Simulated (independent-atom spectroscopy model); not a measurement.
## RhPb₂: X-ray fluorescence

Material: RhPb₂, density 13.272 g/cm³ (from a cell in the Crystallography Open Database). Simulated primary fluorescence of a thick homogeneous sample (Sherman equation, xraylib cascade cross sections); no secondary enhancement or detector response. Only a fixed set of main lines is modelled (Kα, Kβ; from Sc Lℓ, Lη, Lα, Lβ1-4,6,15, Lγ1-3; from Gd Mα and Mβ, which are rough), and Siegbahn partners within 80 eV are merged at their weighted mean. Lines under 1 keV or 0.3 % are left out.

Input settings:

```yaml
task: "xrf"
elements: ["Rh", "Pb"]
counts: [1, 2]
density: 13.272   # g/cm^3
photon_energy: 15.0   # keV
incidence_angle: 90   # deg
take_off_angle: 30   # deg
```

Conditions: 15 keV photons, incidence 90°, take-off 30° from the surface.

```csv
energy (keV),assignment,relative intensity,depth (μm)
2.347,"Pb Mα1,2",2.4,0.40
2.444,Pb Mβ,0.97,0.44
9.184,Pb Lℓ,4.5,1.8
10.450,Pb Lα2,11.2,2.3
10.551,Pb Lα1,100.0,2.4
12.142,Pb Lβ6,1.8,3.0
12.620,"Pb Lβ2,15",28.7,3.2
```

The depth is the 1/e sampling depth of each line in this geometry.

No peak is listed for Rh: its lines are not excited, lie outside the range or fall under the cut.
